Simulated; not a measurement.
# Structure relaxation of K2PtC2

These are results of DFT PBE, scalar-relativistic, plane waves, PAW, not measurements. Cutoff 420 eV, Γ-centred k mesh, Gaussian smearing, no spin polarisation in the final step.

The start is a database structure of K2PtC2, space group P-3m1 (No. 164).

```
K Pt C
1.0
     5.13834    0.00000    0.00000
    -2.56917    4.44993    0.00000
     0.00000    0.00000    5.19454
K Pt C
2 1 2
Cartesian
  0.0000 2.9666 4.0426
  2.5692 1.4833 1.1520
  0.0000 0.0000 2.5973
  0.0000 0.0000 4.5602
  0.0000 0.0000 0.6343
```

Steps on the 6×6×6 mesh (5 atoms). 3 of 4 steps are shown, and the free energy counts from the last. Trial steps that were taken back and renewals of the plane-wave basis can be among the rows.

```tsv
step	ΔF (meV/atom)	V (Å³/atom)	P (GPa)	largest force component (eV/Å)
1	3.0	23.75	1.46	0.121
2	0.6	24.42	0.17	0.034
4	0.0	24.53	0.04	0.005
```

A final relaxation ran on a 6×6×6 mesh. The relaxed crystal, P-3m1 (No. 164):

```
K Pt C
1.0
     5.20447    0.00000    0.00000
    -2.60223    4.50720    0.00000
     0.00000    0.00000    5.22928
K Pt C
2 1 2
Direct
  0.33333 0.66667 0.77387
  0.66667 0.33333 0.22613
  0.00000 0.00000 0.50000
  0.00000 0.00000 0.87815
  0.00000 0.00000 0.12185
```

```yaml
Volume_per_atom: 24.53 Å³
Density: 4.02 g/cm³
Energy_over_the_elements: -0.100 eV/atom
Gap_on_the_6×6×6_mesh: 0.93 eV
```

The zero of energy is the elements' standard structures at the same level; no fitted shifts are applied.

The final run used a 6×6×6 mesh on its 5-atom cell and 0.02 eV smearing. Spin–orbit coupling is left out.

Symmetry constrained the relaxation, so the result can be a saddle point.

Cost: 2 runs of about 0.48 core-minutes in all, on Arm Neoverse V1 (shared hosts).